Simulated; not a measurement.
The system is SiO2 (Cristobalite).

```xyz
12
Lattice="4.9820 0.0000 0.0000 0.0000 4.9820 0.0000 0.0000 0.0000 6.9630" Properties=species:S:1:pos:R:3 pbc="T T T"
Si    3.9805    1.0015    5.2222
Si    3.4925    3.4925    3.4815
Si    1.0015    3.9805    1.7408
Si    1.4895    1.4895    0.0000
O     0.5155    1.1951    5.7227
O     1.2959    3.0065    0.5004
O     4.4665    3.7869    2.2412
O     3.6861    1.9755    3.9819
O     3.0065    1.2959    6.4626
O     3.7869    4.4665    4.7218
O     1.9755    3.6861    2.9811
O     1.1951    0.5155    1.2403
```

```yaml
Program: an electronic-structure code
Task: relaxation of cell and atoms
Functional: PBE
Potentials_or_basis: built-in PAW
Cutoff: "420 eV (not typed: the program's choice for these potentials)"
k_mesh: 6 × 6 × 4
Occupations: fermi-dirac, width 0.05 eV
Spin: no spin polarisation
```

At the start: volume 14.40 Å³/atom.

Where does the relaxation end?

It ends after 10 steps and the volume is 15.28 Å³/atom (+6.1 %); space group P4_12_12 (No. 92, to 0.05 Å).

The path:
```
step  energy change (eV)  largest force (eV/Å)  volume (Å³)
   1              0.0000                0.4092       172.82
   2             -0.0775                0.2132       176.25
   3             -0.0984                0.0156       179.94
   4             -0.0981                0.0112       180.07
   5             -0.1284                0.0114       180.07
   6             -0.1262                0.0138       181.26
   7             -0.1222                0.0013       182.77
   8             -0.1315                0.0013       182.77
   9             -0.1300                0.0009       183.32
  10             -0.1316                0.0009       183.32
```

Final structure:
```xyz
12
Lattice="5.0823 0.0000 0.0000 0.0000 5.0823 0.0000 0.0000 0.0000 7.0970" Properties=species:S:1:pos:R:3 pbc="T T T"
Si    4.0357    1.0466    5.3227
Si    3.5878    3.5878    3.5485
Si    1.0466    4.0357    1.7742
Si    1.4945    1.4945    0.0000
O     0.4770    1.2254    5.8591
O     1.3158    3.0182    0.5364
O     4.6053    3.8570    2.3106
O     3.7665    2.0642    4.0849
O     3.0182    1.3158    6.5606
O     3.8570    4.6053    4.7863
O     2.0642    3.7665    3.0121
O     1.2254    0.4770    1.2379
```

Caveat: the plane-wave basis is chosen anew once the cell has moved, so the energies of steps on either side of that aren't comparable; the pressure holds a Pulay correction of +0.5 GPa for the finite cutoff.

The PBE cell relaxation behind this (12 atoms in its input) took 61 s (wall time) on 4 threads of Arm Neoverse V2, with a peak memory of 0.55 GiB. The command was `dft run input.yaml --threads 4 --pin off --max-ram 11264MiB --backend cpu --events-out ev --progress --plain --runs-dir out`. The host was shared with other jobs. The program was a development build.
